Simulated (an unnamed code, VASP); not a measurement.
# KTaO3: VASP beside the unnamed code, part 2 of 2

Wanted: the spread between two codes on one cell, functional and k mesh. Of the first pair: The cell is a member of a volume series, scaled by 0.985 from a relaxed one, so a pressure remains. Valence electrons are named where the data sets of a main pair hold unlike numbers.

VASP 6.6.1 and the unnamed code.

So far. Step 2 (unnamed code: single point, LDA, volume scaled by 0.985): The run ends at a pressure of 1.99 GPa. Step 6 (unnamed code: single point, r2SCAN, volume scaled by 0.985): The run ends at a pressure of 2.28 GPa.

## 7. VASP: single point, r2SCAN, volume scaled by 0.985

Level of this step: r2SCAN; plane waves and PAW (Ta_pv, K_sv, O) (VASP).

The same cell, functional, mesh and smearing now go to VASP, with its own data sets.

The input asks for a relaxation, which ended at its first step since no free force or stress exceeded the threshold; so it serves as a single point.

INCAR

```
SYSTEM = KTaO3
PREC = Accurate
ENCUT = 520
EDIFF = 1E-06
NELM = 100
ISMEAR = 0
SIGMA = 0.03
LREAL = .FALSE.
ALGO = Normal
METAGGA = R2SCAN
LASPH = .TRUE.
NBANDS = 25
LORBIT = 11
LWAVE = .FALSE.
LCHARG = .FALSE.
KPAR = 4
IBRION = 2
NSW = 30
ISIF = 4
EDIFFG = -0.01
```

POSCAR

```
KTaO3
1.0
    3.9760222984      0.0000000000      0.0000000000
    0.0000000000      3.9760222984      0.0000000000
    0.0000000000      0.0000000000      3.9760222984
Ta K O
1 1 3
Direct
    0.0000000000      0.0000000000      0.0000000000
    0.5000000000      0.5000000000      0.5000000000
    0.0000000000      0.0000000000      0.5000000000
    0.0000000000      0.5000000000      0.0000000000
    0.5000000000      0.0000000000      0.0000000000
```

KPOINTS

```
Automatic mesh
0
Gamma
6 6 6
0 0 0
```

PAW data sets: Ta_pv, K_sv and O (PBE family, release 64).

Launch:

```
$ mpirun -np 4 vasp_std
```

Numbers of over 12 decimals in the logs are rounded to 6 here.

The program printed:

```text
[banner, memory and clock lines left out]
running    4 mpi-ranks, on    1 nodes
[...]
|                                                                             |
|               ----> ADVICE to this user running VASP <----                  |
|                                                                             |
|     You enforced a specific xc type in the INCAR file but a different       |
|     [... a line on the potential file left out ...]
|     I HOPE YOU KNOW WHAT YOU ARE DOING!                                     |
|                                                                             |

 LDA part: xc-table for (None), standard interpolation
 POSCAR, INCAR and KPOINTS ok, starting setup
[...]
entering main loop
       N       E                     dE             d eps       ncg     rms          rms(c)
DAV:   1     0.280614145832E+03    0.28061E+03   -0.21367E+04  1000   0.155E+03
DAV:   2    -0.873221577525E+02   -0.36794E+03   -0.35871E+03  1213   0.445E+02
DAV:   3    -0.106337645614E+03   -0.19015E+02   -0.18944E+02  1439   0.982E+01
DAV:   4    -0.107045021168E+03   -0.70738E+00   -0.70615E+00  1647   0.120E+01
[...]
DAV:  13    -0.871528540050E+02    0.86368E-05   -0.29970E-05  1359   0.356E-02    0.719E-03
DAV:  14    -0.871528524742E+02    0.15308E-05   -0.40116E-06  1145   0.119E-02    0.871E-04
DAV:  15    -0.871528524613E+02    0.12899E-07   -0.15928E-07   961   0.320E-03
   1 F= -.87152852E+02 E0= -.87152852E+02  d E =-.871529E+02
[...]
reached required accuracy - stopping structural energy minimisation
```

Hardware: 4 MPI ranks of AMD EPYC 9R45 (Zen 5), shared host.

Parts of OUTCAR (step 7):

```text
  Total        1.2764503      1.2764503      1.2764503     -0.0000000      0.0000000     -0.0000000
  in kB       32.5362927     32.5362927     32.5362927     -0.0000000      0.0000000     -0.0000000
  external PRESSURE =      32.5362927 kB  Pullay stress =       0.0000000 kB

 POSITION                                       TOTAL-FORCE (eV/Angst)
 -----------------------------------------------------------------------------------
      0.00000      0.00000      0.00000         0.000000      0.000000      0.000000
      1.98801      1.98801      1.98801         0.000000      0.000000      0.000000
      0.00000      0.00000      1.98801         0.000000      0.000000      0.000000
      0.00000      1.98801      0.00000         0.000000      0.000000      0.000000
      1.98801      0.00000      0.00000         0.000000      0.000000      0.000000
 -----------------------------------------------------------------------------------
    total drift:                                0.000000     -0.000000      0.000000

  FREE ENERGIE OF THE ION-ELECTRON SYSTEM (eV)
  ---------------------------------------------------
  free  energy   TOTEN  =       -87.1528524613 eV

  energy  without entropy=      -87.1528524613  energy(sigma->0) =      -87.15285246

[... 2 parts as in an earlier step ...]

[... 2 further parts left out ...]
[key lines of the parts left out:]
E-fermi :   1.7291
```

The PAW data sets were made with PBE, which is usual practice but a small mismatch for other functionals.

## 8. Comparison

What differs besides the data sets and the points named for the pairs above, as far as they apply: VASP keeps PBE cores, the unnamed code makes them for the functional; the data sets hold 40 valence electrons in the unnamed code (on its default PAW (the set named soft_2) files) and 38 in VASP; the cutoff is 500 eV in the unnamed code and 520 eV in VASP. Total energies have different zeros and are not compared.

Both answers:

| quantity | unnamed code | VASP | difference |
| --- | --- | --- | --- |
| pressure (GPa) | 2.28 | 3.25 | -0.97 |
| pressure without the unnamed code's Pulay correction (GPa) | 2.21 | 3.25 | -1.04 |
| gap on the k mesh (eV) | 2.653 | 2.622 | +0.032 |

A gap on the mesh is an upper bound, since the band edges may lie between its points; neither run holds spin-orbit coupling, which can move the band edges of a compound of Ta. The unnamed code's pressure holds a Pulay correction of 0.07 GPa; VASP's holds none.

## 9. The unnamed code: single point, r2SCAN with rVV10, volume scaled by 1.015

With cell and atoms fixed, the geometry can't cause a difference; cores, projectors, grids and the points listed under the comparison can. The cell compared in this pair holds 64.39 Å³, against 62.86 Å³ for the pair before.

The cell is a member of a volume series, scaled by 1.015 from a relaxed one, so a pressure remains.

input.yaml

```yaml
crystal:
  lattice:
    - [4.00819654, 0.0, 0.0]
    - [0.0, 4.00819654, 0.0]
    - [0.0, 0.0, 4.00819654]
  atoms:
    - { symbol: Ta, position: [0.0, 0.0, 0.0] }
    - { symbol: K, position: [0.5, 0.5, 0.5] }
    - { symbol: O, position: [0.0, 0.0, 0.5] }
    - { symbol: O, position: [0.0, 0.5, 0.0] }
    - { symbol: O, position: [0.5, 0.0, 0.0] }
hamiltonian:
  xc: r2scan
  pseudopotentials: { kind: paw }
  dispersion: rvv10
kpoints:
  mp_grid: { grid: [6, 6, 6] }
scf:
  occupations: { method: gaussian, width: 0.03 }
  n_extra_bands: 5
output:
  forces: true
  stress: true
  eigenvalues: true
```

Launch:

```
$ dft run input.yaml --threads 2 --pin off --max-ram 4608MiB --backend cpu --events-out ev --progress --plain --runs-dir out
```

The program printed:

```text
[...]
Crystal: 5 atoms, lattice volume = 64.394 Å³
Basis set: ecut = 500 eV, 1647 PW (Γ), exchange–correlation on 144×144×144 points (64 copies of the dense FFT grid, shifted against one another)
Bands: 25, of which v1, the nominal top of the filled ones, is band 20 counted from 1 (19 counted from 0)
Symmetry: 48 space group operations
[...]
k-points: 20 of 216
[...]
k-point 0: bands = [... 16 lower, 7.1133, 7.5352, 7.5352, 7.5352, 10.7590, 10.7590, 10.7590, 15.1810, ... 1 higher]
  k-point 1: bands = [... 16 lower, 6.8832, 6.9960, 7.4238, 7.4238, 10.7947, 11.5171, 11.5171, 15.1914, ... 1 higher]
  k-point 2: bands = [... 16 lower, 6.2609, 6.7753, 7.3385, 7.3385, 10.8683, 12.8575, 12.8575, 15.2074, ... 1 higher]
  k-point 19: bands = [... 16 lower, 4.2847, 8.1811, 8.1811, 8.1811, 14.9721, 14.9721, 14.9721, 17.7658, ... 1 higher]
[key lines of the parts left out:]
SCF converged after 7 iterations
Free energy (F): -13195.072904 eV
Fermi energy:    9.470044 eV
P = ⅓ Tr σ = -4.1460 GPa (-41.460 kbar)
```

The job ended after 4 s (2 threads of Arm Neoverse V2, shared host; peak memory 0.57 GiB; 7.8 s of CPU time).

The run ends at a pressure of -4.15 GPa.

## 10. VASP: single point, r2SCAN with rVV10, volume scaled by 1.015

The same cell, functional, mesh and smearing now go to VASP, with its own data sets.

The input asks for a relaxation, which ended at its first step since no free force or stress exceeded the threshold; so it serves as a single point.

Changes to INCAR since step 7:

```diff
@@ -10,2 +10,6 @@
 METAGGA = R2SCAN
+LUSE_VDW = .TRUE.
+IVDW_NL = 2
+BPARAM = 11.95
+CPARAM = 0.0093
 LASPH = .TRUE.
```

Changes to POSCAR since step 7:

```diff
@@ -2,5 +2,5 @@
 1.0
-    3.9760222984      0.0000000000      0.0000000000
-    0.0000000000      3.9760222984      0.0000000000
-    0.0000000000      0.0000000000      3.9760222984
+    4.0081965398      0.0000000000      0.0000000000
+    0.0000000000      4.0081965398      0.0000000000
+    0.0000000000      0.0000000000      4.0081965398
 Ta K O
```

KPOINTS is that of step 7.

Launch:

```
$ mpirun -np 4 vasp_std
```

The program printed:

```text
[banner, memory and clock lines left out]
running    4 mpi-ranks, on    1 nodes
[...]
|                                                                             |
|               ----> ADVICE to this user running VASP <----                  |
|                                                                             |
|     You have switched on vdW-DFT.                                           |
|     This routine was written and supplied by Jiri Klimes. We recommend      |
|     that you carefully read and cite the following publications:            |
|       J. Klimes, D.R. Bowler, A. Michelides                                 |
|          J. Phys.: Cond Matt. 22 022201 (2010)                              |
|       J. Klimes, D.R. Bowler, A. Michelides                                 |
|          Phys. Rev. B. 83, 195131 (2011)                                    |
|     and references therein.                                                 |
|                                                                             |

[...]
DAV:  13    -0.861928731956E+02    0.79253E-05   -0.31265E-05  1340   0.366E-02    0.588E-03
Total rVV10 correction in eV:      0.9665875    39.3928221
Total rVV10 correction in eV:      0.9665875    39.3928221
Total rVV10 correction in eV:      0.9665875    39.3928221
Total rVV10 correction in eV:      0.9665875    39.3928221
DAV:  14    -0.861928719878E+02    0.12078E-05   -0.18876E-06  1107   0.849E-03    0.183E-03
Total rVV10 correction in eV:      0.9665869    39.3928221
Total rVV10 correction in eV:      0.9665869    39.3928221
Total rVV10 correction in eV:      0.9665869    39.3928221
Total rVV10 correction in eV:      0.9665869    39.3928221
DAV:  15    -0.861928718706E+02    0.11726E-06   -0.28029E-07   938   0.373E-03
Total rVV10 correction in eV:      0.9665879    39.3928221
Total rVV10 correction in eV:      0.9665879    39.3928221
Total rVV10 correction in eV:      0.9665879    39.3928221
Total rVV10 correction in eV:      0.9665879    39.3928221
Total rVV10 correction in eV:      0.9665869    39.3928221
Total rVV10 correction in eV:      0.9665869    39.3928221
Total rVV10 correction in eV:      0.9665869    39.3928221
Total rVV10 correction in eV:      0.9665869    39.3928221
   1 F= -.86192872E+02 E0= -.86192872E+02  d E =-.861929E+02
[...]
reached required accuracy - stopping structural energy minimisation
```

Hardware: 4 MPI ranks of AMD EPYC 9R45 (Zen 5), shared host.

From OUTCAR (step 10):

```text
  Total       -1.2563246     -1.2563246     -1.2563246     -0.0000000     -0.0000000      0.0000000
  in kB      -31.2583054    -31.2583054    -31.2583054     -0.0000000     -0.0000000      0.0000000
  external PRESSURE =     -31.2583054 kB  Pullay stress =       0.0000000 kB

 POSITION                                       TOTAL-FORCE (eV/Angst)
 -----------------------------------------------------------------------------------
      0.00000      0.00000      0.00000         0.000000      0.000000      0.000000
      2.00410      2.00410      2.00410         0.000000      0.000000      0.000000
      0.00000      0.00000      2.00410         0.000000      0.000000      0.000000
      0.00000      2.00410      0.00000         0.000000      0.000000      0.000000
      2.00410      0.00000      0.00000         0.000000      0.000000      0.000000
 -----------------------------------------------------------------------------------
    total drift:                                0.000000     -0.000000      0.000000

  FREE ENERGIE OF THE ION-ELECTRON SYSTEM (eV)
  ---------------------------------------------------
  free  energy   TOTEN  =       -86.1928718706 eV

  energy  without entropy=      -86.1928718706  energy(sigma->0) =      -86.19287187

[... 2 parts as in an earlier step ...]

[... 2 further parts left out ...]
[key lines of the parts left out:]
E-fermi :   1.4307
```

## 11. Side by side

What differs besides the data sets and the points named for the pairs above, as far as they apply: the data sets hold 40 valence electrons in the unnamed code (on its default PAW (the set named soft_2) files) and 38 in VASP. Total energies have different zeros and are not compared.

The two programs side by side:

| quantity | unnamed code | VASP | difference |
| --- | --- | --- | --- |
| pressure (GPa) | -4.15 | -3.13 | -1.02 |
| pressure without the unnamed code's Pulay correction (GPa) | -4.22 | -3.13 | -1.09 |
| gap on the k mesh (eV) | 2.578 | 2.551 | +0.027 |

A gap on the mesh is an upper bound, since the band edges may lie between its points; neither run holds spin-orbit coupling, which can move the band edges of a compound of Ta. The unnamed code's pressure holds a Pulay correction of 0.07 GPa; VASP's holds none.

## 12. What the set-up changes

Further runs change the set-up of one program: the unnamed code's method, potentials or start, or VASP's data sets, cutoff or form of LDA. The table gives the unnamed code less VASP for each quantity, since a change that brings one quantity closer may part another.

| run | pressure (GPa) | gap on the k mesh (eV) | pressure without the unnamed code's Pulay correction (GPa) |
| --- | --- | --- | --- |
| as above | -1.0 | 0.027 | -1.1 |
| cores kept as stored | -1.2 | 0.024 | -1.2 |
| unnamed code's larger PAW set (cutoff 900 eV) | -0.97 | 0.041 |  |

Wall times of the further runs, in the table's order: the unnamed code 3.9 s and the unnamed code 9.7 s, on 2 threads of Arm Neoverse V2, shared host.

## 13. Summary of results

```yaml
difference_in_pressure_single_point_lda_volume_scaled_by_0p985: -1.4 GPa
difference_in_gap_on_the_k_mesh_single_point_lda_volume_scaled_by_0p985: 0.055 eV
difference_in_gap_on_the_k_mesh_single_point_r2scan_volume_scaled_by_0p985: 0.032 eV
difference_in_pressure_single_point_r2scan_volume_scaled_by_0p985: -0.97 GPa
difference_in_pressure_single_point_r2scan_with_rvv10_volume_scaled_by_1p015: -1.0 GPa
```

**Reading.** The difference in pressure is -1.4 GPa (single point, LDA, volume scaled by 0.985), beyond the 1 GPa picked in this series as the mark of a large difference. The data sets hold unlike numbers of valence electrons (40 in the unnamed code and 38 in VASP), so part of the differences may come from the potentials. Single point, LDA, volume scaled by 0.985, the unnamed code's larger PAW set (cutoff 900 eV): the difference in pressure without the unnamed code's Pulay correction goes from -2.2 to -1.4 GPa. Single point, LDA, volume scaled by 0.985, norm-conserving potentials (cutoff 1143 eV): the difference in pressure goes from -1.4 to -3.6 GPa; the difference in gap on the k mesh goes from 0.055 to 0.072 eV. Single point, r2SCAN with rVV10, volume scaled by 1.015, the unnamed code's larger PAW set (cutoff 900 eV): the difference in gap on the k mesh goes from 0.027 to 0.041 eV. 4 further pairs of this series are not shown here. How closely two codes agree says nothing of how well the functional describes the real material.

[Lines on the potential files, build, host, timing and source positions are cut from VASP's logs without a mark.]

[Logs are printed without paths, hosts, clocks, repeated set-up lines and the standing remarks that a program may print on its own settings, such as how far it seeks lower states.]

[Hosts, paths, dates, database ids (printed as entryN), source tags and the programs' standing remarks are cut or masked in the printed files.]

[VASP runs that did not converge can be left out without a line of their own.]
